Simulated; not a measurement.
**CrB: equation of state with PBEsol**

The system is CrB.

```xyz
4
Lattice="1.4845 -3.9290 0.0000 1.4845 3.9290 0.0000 0.0000 0.0000 2.9320" Properties=species:S:1:pos:R:3 pbc="T T T"
Cr    1.4845    2.7935    0.7330
Cr    1.4845   -2.7935    2.1990
B     1.4845    0.5108    0.7330
B     1.4845   -0.5108    2.1990
```

```yaml
Program: an electronic-structure code
Task: equation of state
Functional: PBEsol
Potentials_or_basis: all-electron LAPW, scalar-relativistic
Basis_error_allowed: 0.001 eV/atom
k_mesh: 10 × 10 × 9
Occupations: fermi-dirac, width 0.05 eV
Spin: collinear spin, ferromagnetic start
Starting_moments: "[3.0, 3.0, 0.0, 0.0] μB"
```

- Equilibrium volume: 8.15 Å³/atom
- Bulk modulus at fixed shape and positions: 325 GPa
- Pressure derivative of the bulk modulus: 4.1

Energy against volume, from the lowest point:
```csv
volume (Å³/atom),energy (meV/atom)
8.038,1.03
8.209,0.00
8.380,5.98
8.551,18.25
8.722,36.19
8.893,59.23
9.064,86.84
```

All runs of the series together: 3.8 min on 4 threads of Arm Neoverse V2, on a shared host.

Caveat: the cell was scaled at fixed shape and fractional positions, which overstates the stiffness of a crystal with free parameters, most of all of layers and chains; the starting moments weren't kept.
